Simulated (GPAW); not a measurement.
# Ni (Im-3m) in GPAW: relaxation of cell and atoms with PBE+D4+U

Aim: the relaxation of cell and atoms of Ni with PBE+D4+U.

Everything below comes from runs of GPAW 26.7.0. Logs are shortened: lines on timing, memory, paths and dates and some standing lists are left out, and cuts for length are marked. The log counts tension as positive stress, the text compression.

## Step 1: The crystal as given

Symmetry: Im-3m, No. 229, cubic system. Conventional cell: a = 2.767 Å, b = 2.767 Å, c = 2.767 Å, α = 90.00°, β = 90.00°, γ = 90.00°. Ni (site symmetry m-3m) has 8 Ni at 2.40 Å as nearest neighbours.

This isn't the form of Ni at room conditions, which is fcc.

## Step 2: Relaxation of cell and atoms, PBE+D4+U

The input, run.py:

```python
from ase.calculators.mixing import SumCalculator
from ase.filters import FrechetCellFilter
from ase.io import read, write
from ase.optimize import BFGS
from dftd4.ase import DFTD4
from gpaw import GPAW, PW

atoms = read('Ni.xyz')

calc = GPAW(mode=PW(600),
            xc='PBE',
            kpts={'size': (13, 13, 13), 'gamma': True},
            occupations={'name': 'fermi-dirac', 'width': 0.02},
            setups={'Ni': ':d,7.0'},
            nbands=17,
            convergence={'density': 1e-05, 'forces': 0.0001},
            maxiter=150,
            txt='gpaw.txt')
atoms.calc = SumCalculator([calc, DFTD4(method='pbe')])
opt = BFGS(FrechetCellFilter(atoms), trajectory='relax.traj', logfile='-')
done = opt.run(fmax=0.01, steps=60)
calc.write('gs.gpw')
write('result.traj', atoms)
print('Converged:', done)
print('Cell:', atoms.cell.cellpar().round(4))
print('Volume:', round(atoms.get_volume(), 4))
print(atoms.get_scaled_positions().round(5))
```

The input, Ni.xyz:

```xyz
1
Lattice="-1.3837154700 1.3837154700 1.3837154700 1.3837154700 -1.3837154700 1.3837154700 1.3837154700 1.3837154700 -1.3837154700" Properties=species:S:1:pos:R:3 pbc="T T T"
Ni     0.0000000000      0.0000000000      0.0000000000
```

Potentials or basis: GPAW PAW data sets (gpaw-data 1.2.1), pw.

The run is started by

```sh
OMP_NUM_THREADS=1 python run.py
```

gpaw.txt:

```text
__  _  _
 | _ |_)|_||  |
 |__||  | ||/\| - 26.7.0

Input parameters:
  mode=PW(ecut=600.0),
  convergence={'density': 1e-05, 'forces': 0.0001},
  kpts=MonkhorstPack(size=(13, 13, 13), gamma=True),
  maxiter=150,
  nbands=17,
  occupations=Occupations(name='fermi-dirac', width=0.02),
  setups={'Ni': ':d,7.0'},
  xc=XC(name='PBE')

Diagonalizing LCAO Hamiltonian
Converting LCAO to pw mode

       Ni

Atoms  # Å, Bohr magnetons
|   | symbol |        x |        y |        z |    initial magnetic moments |
|---|--------|----------|----------|----------|-----------------------------|
| 0 |     Ni | 0.000000 | 0.000000 | 0.000000 | ( 0.0000,  0.0000,  0.0000) |

Unit cell  # Å
| periodic |         x |         y |         z |  lengths |     angles |
|----------|-----------|-----------|-----------|----------|------------|
|      yes | -1.383715 |  1.383715 |  1.383715 | 2.396665 | 109.471221 |
|      yes |  1.383715 | -1.383715 |  1.383715 | 2.396665 | 109.471221 |
|      yes |  1.383715 |  1.383715 | -1.383715 | 2.396665 | 109.471221 |

Number of symmetries: 48
Symmetry operations  # r_c * U_cc + t_c -> r_c
|    | kind |            matrix            |
|----|------|------------------------------|
|  0 |  σ   |  1, 1, 1,  0, 0,-1,  0,-1, 0 |
|  1 |  C4  |  1, 1, 1,  0, 0,-1, -1, 0, 0 |
|  2 |  C2  |  1, 1, 1,  0,-1, 0,  0, 0,-1 |
|  3 |  S6  |  1, 1, 1,  0,-1, 0, -1, 0, 0 |
|  4 |  S6  |  1, 1, 1, -1, 0, 0,  0, 0,-1 |
|  5 |  C4  |  1, 1, 1, -1, 0, 0,  0,-1, 0 |
|  6 |  E   |  1, 0, 0,  0, 1, 0,  0, 0, 1 |
|  7 |  σ   |  1, 0, 0,  0, 1, 0, -1,-1,-1 |
|  8 |  σ   |  1, 0, 0,  0, 0, 1,  0, 1, 0 |
|  9 |  C3  |  1, 0, 0,  0, 0, 1, -1,-1,-1 |
| 10 |  C3  |  1, 0, 0, -1,-1,-1,  0, 1, 0 |
| 11 |  σ   |  1, 0, 0, -1,-1,-1,  0, 0, 1 |
| 12 |  σ   |  0, 1, 0,  1, 0, 0,  0, 0, 1 |
| 13 |  C2  |  0, 1, 0,  1, 0, 0, -1,-1,-1 |
| 14 |  C3  |  0, 1, 0,  0, 0, 1,  1, 0, 0 |
| 15 |  S4  |  0, 1, 0,  0, 0, 1, -1,-1,-1 |
| 16 |  S4  |  0, 1, 0, -1,-1,-1,  1, 0, 0 |
[... 199 lines left out ...]
No gap
No difference between direct/indirect transitions

Stress tensor  # eV/Ang^3
|         x |         y |         z |
|-----------|-----------|-----------|
|  0.008928 |  0.000000 | -0.000000 |
|  0.000000 |  0.008928 | -0.000000 |
| -0.000000 | -0.000000 |  0.008928 |

Forces  # eV/Ang
|        x |        y |       z |
|----------|----------|---------|
| -0.00000 | -0.00000 | 0.00000 |  # Ni   0

Interpolating wave functions to new cell

       Ni

Atoms  # Å, Bohr magnetons
|   | symbol |        x |        y |         z |    initial magnetic moments |
|---|--------|----------|----------|-----------|-----------------------------|
| 0 |     Ni | 0.000000 | 0.000000 | -0.000000 | ( 0.0000,  0.0000,  0.0000) |

Unit cell  # Å
| periodic |         x |         y |         z |  lengths |     angles |
|----------|-----------|-----------|-----------|----------|------------|
|      yes | -1.373326 |  1.373326 |  1.373326 | 2.378670 | 109.471221 |
|      yes |  1.373326 | -1.373326 |  1.373326 | 2.378670 | 109.471221 |
|      yes |  1.373326 |  1.373326 | -1.373326 | 2.378670 | 109.471221 |

Number of symmetries: 48
Symmetry operations  # r_c * U_cc + t_c -> r_c
|    | kind |            matrix            |
|----|------|------------------------------|
|  0 |  σ   |  1, 1, 1,  0, 0,-1,  0,-1, 0 |
|  1 |  C4  |  1, 1, 1,  0, 0,-1, -1, 0, 0 |
|  2 |  C2  |  1, 1, 1,  0,-1, 0,  0, 0,-1 |
|  3 |  S6  |  1, 1, 1,  0,-1, 0, -1, 0, 0 |
|  4 |  S6  |  1, 1, 1, -1, 0, 0,  0, 0,-1 |
|  5 |  C4  |  1, 1, 1, -1, 0, 0,  0,-1, 0 |
|  6 |  E   |  1, 0, 0,  0, 1, 0,  0, 0, 1 |
|  7 |  σ   |  1, 0, 0,  0, 1, 0, -1,-1,-1 |
|  8 |  σ   |  1, 0, 0,  0, 0, 1,  0, 1, 0 |
|  9 |  C3  |  1, 0, 0,  0, 0, 1, -1,-1,-1 |
| 10 |  C3  |  1, 0, 0, -1,-1,-1,  0, 1, 0 |
| 11 |  σ   |  1, 0, 0, -1,-1,-1,  0, 0, 1 |
| 12 |  σ   |  0, 1, 0,  1, 0, 0,  0, 0, 1 |
| 13 |  C2  |  0, 1, 0,  1, 0, 0, -1,-1,-1 |
| 14 |  C3  |  0, 1, 0,  0, 0, 1,  1, 0, 0 |
| 15 |  S4  |  0, 1, 0,  0, 0, 1, -1,-1,-1 |
| 16 |  S4  |  0, 1, 0, -1,-1,-1,  1, 0, 0 |
[... 196 lines left out ...]
No gap
No difference between direct/indirect transitions

Stress tensor  # eV/Ang^3
|         x |         y |         z |
|-----------|-----------|-----------|
| -0.018946 |  0.000000 | -0.000000 |
|  0.000000 | -0.018946 |  0.000000 |
| -0.000000 |  0.000000 | -0.018946 |

Forces  # eV/Ang
|        x |       y |       z |
|----------|---------|---------|
| -0.00000 | 0.00000 | 0.00000 |  # Ni   0

Interpolating wave functions to new cell

       Ni

Atoms  # Å, Bohr magnetons
|   | symbol |        x |         y |         z |    initial magnetic moments |
|---|--------|----------|-----------|-----------|-----------------------------|
| 0 |     Ni | 0.000000 | -0.000000 | -0.000000 | ( 0.0000,  0.0000,  0.0000) |

Unit cell  # Å
| periodic |         x |         y |         z |  lengths |     angles |
|----------|-----------|-----------|-----------|----------|------------|
|      yes | -1.364364 |  1.364364 |  1.364364 | 2.363148 | 109.471221 |
|      yes |  1.364364 | -1.364364 |  1.364364 | 2.363148 | 109.471221 |
|      yes |  1.364364 |  1.364364 | -1.364364 | 2.363148 | 109.471221 |

Number of symmetries: 48
Symmetry operations  # r_c * U_cc + t_c -> r_c
|    | kind |            matrix            |
|----|------|------------------------------|
|  0 |  σ   |  1, 1, 1,  0, 0,-1,  0,-1, 0 |
|  1 |  C4  |  1, 1, 1,  0, 0,-1, -1, 0, 0 |
|  2 |  C2  |  1, 1, 1,  0,-1, 0,  0, 0,-1 |
|  3 |  S6  |  1, 1, 1,  0,-1, 0, -1, 0, 0 |
|  4 |  S6  |  1, 1, 1, -1, 0, 0,  0, 0,-1 |
|  5 |  C4  |  1, 1, 1, -1, 0, 0,  0,-1, 0 |
|  6 |  E   |  1, 0, 0,  0, 1, 0,  0, 0, 1 |
|  7 |  σ   |  1, 0, 0,  0, 1, 0, -1,-1,-1 |
|  8 |  σ   |  1, 0, 0,  0, 0, 1,  0, 1, 0 |
|  9 |  C3  |  1, 0, 0,  0, 0, 1, -1,-1,-1 |
| 10 |  C3  |  1, 0, 0, -1,-1,-1,  0, 1, 0 |
| 11 |  σ   |  1, 0, 0, -1,-1,-1,  0, 0, 1 |
| 12 |  σ   |  0, 1, 0,  1, 0, 0,  0, 0, 1 |
| 13 |  C2  |  0, 1, 0,  1, 0, 0, -1,-1,-1 |
| 14 |  C3  |  0, 1, 0,  0, 0, 1,  1, 0, 0 |
| 15 |  S4  |  0, 1, 0,  0, 0, 1, -1,-1,-1 |
| 16 |  S4  |  0, 1, 0, -1,-1,-1,  1, 0, 0 |
[... 196 lines left out ...]
No gap
No difference between direct/indirect transitions

Stress tensor  # eV/Ang^3
|         x |         y |         z |
|-----------|-----------|-----------|
| -0.045830 |  0.000000 | -0.000000 |
|  0.000000 | -0.045830 |  0.000000 |
| -0.000000 |  0.000000 | -0.045830 |

Forces  # eV/Ang
|       x |       y |       z |
|---------|---------|---------|
| 0.00000 | 0.00000 | 0.00000 |  # Ni   0

Interpolating wave functions to new cell

       Ni

Atoms  # Å, Bohr magnetons
|   | symbol |        x |         y |         z |    initial magnetic moments |
|---|--------|----------|-----------|-----------|-----------------------------|
| 0 |     Ni | 0.000000 | -0.000000 | -0.000000 | ( 0.0000,  0.0000,  0.0000) |

Unit cell  # Å
| periodic |         x |         y |         z |  lengths |     angles |
|----------|-----------|-----------|-----------|----------|------------|
|      yes | -1.364954 |  1.364954 |  1.364954 | 2.364169 | 109.471221 |
|      yes |  1.364954 | -1.364954 |  1.364954 | 2.364169 | 109.471221 |
|      yes |  1.364954 |  1.364954 | -1.364954 | 2.364169 | 109.471221 |

Number of symmetries: 48
Symmetry operations  # r_c * U_cc + t_c -> r_c
|    | kind |            matrix            |
|----|------|------------------------------|
|  0 |  σ   |  1, 1, 1,  0, 0,-1,  0,-1, 0 |
|  1 |  C4  |  1, 1, 1,  0, 0,-1, -1, 0, 0 |
|  2 |  C2  |  1, 1, 1,  0,-1, 0,  0, 0,-1 |
|  3 |  S6  |  1, 1, 1,  0,-1, 0, -1, 0, 0 |
|  4 |  S6  |  1, 1, 1, -1, 0, 0,  0, 0,-1 |
|  5 |  C4  |  1, 1, 1, -1, 0, 0,  0,-1, 0 |
|  6 |  E   |  1, 0, 0,  0, 1, 0,  0, 0, 1 |
|  7 |  σ   |  1, 0, 0,  0, 1, 0, -1,-1,-1 |
|  8 |  σ   |  1, 0, 0,  0, 0, 1,  0, 1, 0 |
|  9 |  C3  |  1, 0, 0,  0, 0, 1, -1,-1,-1 |
| 10 |  C3  |  1, 0, 0, -1,-1,-1,  0, 1, 0 |
| 11 |  σ   |  1, 0, 0, -1,-1,-1,  0, 0, 1 |
| 12 |  σ   |  0, 1, 0,  1, 0, 0,  0, 0, 1 |
| 13 |  C2  |  0, 1, 0,  1, 0, 0, -1,-1,-1 |
| 14 |  C3  |  0, 1, 0,  0, 0, 1,  1, 0, 0 |
| 15 |  S4  |  0, 1, 0,  0, 0, 1, -1,-1,-1 |
| 16 |  S4  |  0, 1, 0, -1,-1,-1,  1, 0, 0 |
[... 136 lines left out ...]
convergence criteria:
- Maximum integral of absolute [dens]ity change: 1e-05 electrons / valence electron
- Maximum change in the atomic [forces] across last 2 cycles: 0.0001 eV/Ang OR
Maximum error relative to the maximum force is below inf
- Maximum [total energy] change in last 3 cyles: 0.0005 eV / valence electron
- Maximum integral of absolute [eigenst]ate change: 4e-08 eV^2 / valence electron
maximum number of iterations: 150

SCF iterations
|iter     | |      energy | eigst |  dens |force |
|---------|-|-------------|-------|-------|------|
|iter:   1| |   -3.048828 | -4.39 |       |      |
|iter:   2| |   -3.048821 | -7.70c| -3.32 |      |
|iter:   3| |   -3.048811c| -7.11 | -3.40 |      |
|iter:   4| |   -3.048811c| -8.12c| -4.08 |      |
|iter:   5| |   -3.048812c| -7.64c| -4.26 |      |
|iter:   6| |   -3.048812c| -8.85c| -5.13c|      |
|iter:   7| |   -3.048812c| -7.79c| -5.20c|-25.15c|

Converged in 7 steps
Energy contributions relative to reference atoms: (reference = -41367.998447)

Energy contributions:
  Kinetic:          24.243344
  Coulomb:         -18.617116
  Zero:              0.008833
  External:          0.000000
  Xc:               -8.683062
  Entropy:          -0.001622
  Spinorbit:         0.000000
  ----------------------------
  Free energy:      -3.049623
  Extrapolated:     -3.048812
[... 25 lines left out ...]
No gap
No difference between direct/indirect transitions

Stress tensor  # eV/Ang^3
|         x |         y |         z |
|-----------|-----------|-----------|
| -0.043984 | -0.000000 | -0.000000 |
| -0.000000 | -0.043984 |  0.000000 |
| -0.000000 |  0.000000 | -0.043984 |

Forces  # eV/Ang
|        x |        y |        z |
|----------|----------|----------|
| -0.00000 | -0.00000 | -0.00000 |  # Ni   0

# Writing to gs.gpw (mode='')
```

It took 23 s on 1 thread of AMD EPYC 9R45 (Zen 5), shared host; peak memory 0.18 GiB.

Results:

| Quantity | Value |
| --- | --- |
| Free energy | -3.5337 eV |
| Relaxed volume | 10.17 Å³/atom |
| Relaxed cell | a = 2.364 Å, b = 2.364 Å, c = 2.364 Å, α = 109.47°, β = 109.47°, γ = 109.47° |
| Space group after relaxing (to 0.05 Å) | Im-3m (No. 229) |
| Energy gained by relaxing | 10.9 meV/atom |
| Ionic steps | 4 |
| Pressure after relaxing | 0.0 GPa |
| Band gap on the k mesh | none (metal or under the smearing width) |
| Dispersion energy per atom | -0.484 eV |

The path:
| step | energy change (eV) | largest force (eV/Å) | pressure (GPa) | volume (Å³) |
| --- | --- | --- | --- | --- |
| 1 | 0.0000 | 0.0000 | -7.98 | 10.60 |
| 2 | -0.0087 | 0.0000 | -3.79 | 10.36 |
| 3 | -0.0109 | 0.0000 | 0.27 | 10.16 |
| 4 | -0.0109 | 0.0000 | -0.01 | 10.17 |

Final structure:
```
Ni
1.0
    -1.36495    1.36495    1.36495
     1.36495   -1.36495    1.36495
     1.36495    1.36495   -1.36495
Ni
1
Direct
  0.00000 0.00000 0.00000
```

Levels at points of the mesh, in eV from the Fermi level:
| k point | band 5 | band 6 | band 7 | band 8 | band 9 | band 10 | band 11 | band 12 |
| --- | --- | --- | --- | --- | --- | --- | --- | --- |
| (0.00, 0.00, 0.00) | -2.21 | -2.21 | -2.21 | -1.56 | -1.56 | 28.14 | 28.14 | 28.14 |

Caveat: the stock nickel data set gives pressures a few GPa off other programs; the real-space grid changes only in steps as the cell moves; the run has no spin polarisation; U without spin polarisation on a metal has little footing; pairwise dispersion overbinds metals, which lowers pressure and volume; the U is typed as a test and isn't derived for this compound. Spin polarisation is off, so any magnetic state and its effect on volume and gap are missing.
